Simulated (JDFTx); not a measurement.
Set up this calculation in JDFTx 1.7.0 (patched build), as the native input.

- Task: single point
- Functional: PBEsol
- Potentials or basis: PseudoDojo-SR-PBEsol-0.4.1-standard
- Cutoff: 599 eV
- Density cutoff: 4789 eV
- k mesh: 8 × 8 × 8
- Occupations: fermi-dirac, width 0.05 eV
- Spin: no spin polarisation
- Bands: 9
- Density cutoff over wavefunction cutoff: 8
- Max SCF steps: 100
- SCF threshold on the energy: 1e-09 Ha
- Solver of the electrons: scf
- Further solve for the empty bands: yes

Crystal: AlP.

```
P Al
1.0
     0.00000    2.72550    2.72550
     2.72550    0.00000    2.72550
     2.72550    2.72550    0.00000
P Al
1 1
Direct
  0.75000 0.75000 0.75000
  0.00000 0.00000 0.00000
```

One way to write it, as run:

AlP.in

```
lattice Face-Centered Cubic 10.3008971053
coords-type Lattice
ion P      0.7500000000     0.7500000000     0.7500000000 1
ion Al     0.0000000000     0.0000000000     0.0000000000 1

ion-species pseudo/P.upf
ion-species pseudo/Al.upf
elec-cutoff 22 176
elec-ex-corr gga-PBEsol
kpoint-folding 8 8 8
elec-smearing Fermi 0.0018374661
elec-n-bands 9
electronic-SCF nIterations 100 energyDiffThreshold 1e-09
electronic-minimize nIterations 30 energyDiffThreshold 1e-7
converge-empty-states yes
forces-output-coords Cartesian

dump-name run.$VAR
dump End Ecomponents EigStats BandEigs Kpoints Forces Stress ElecDensity
```

Potentials or basis: PseudoDojo-SR-PBEsol-0.4.1-standard.

Launch:

```sh
$ jdftx -c 1 -i AlP.in -o AlP.out
```

It gave:

- Pressure: 0.9 GPa
- Band gap on the k mesh: 1.43 eV, indirect (least direct gap 3.21 eV)
- Loewdin charges: P -0.31; Al +0.37 e

Caveat: the empty levels aren't tightly converged.

Wall time 20 s on 1 thread of Arm Neoverse V1 (shared host), peak memory 0.09 GiB.
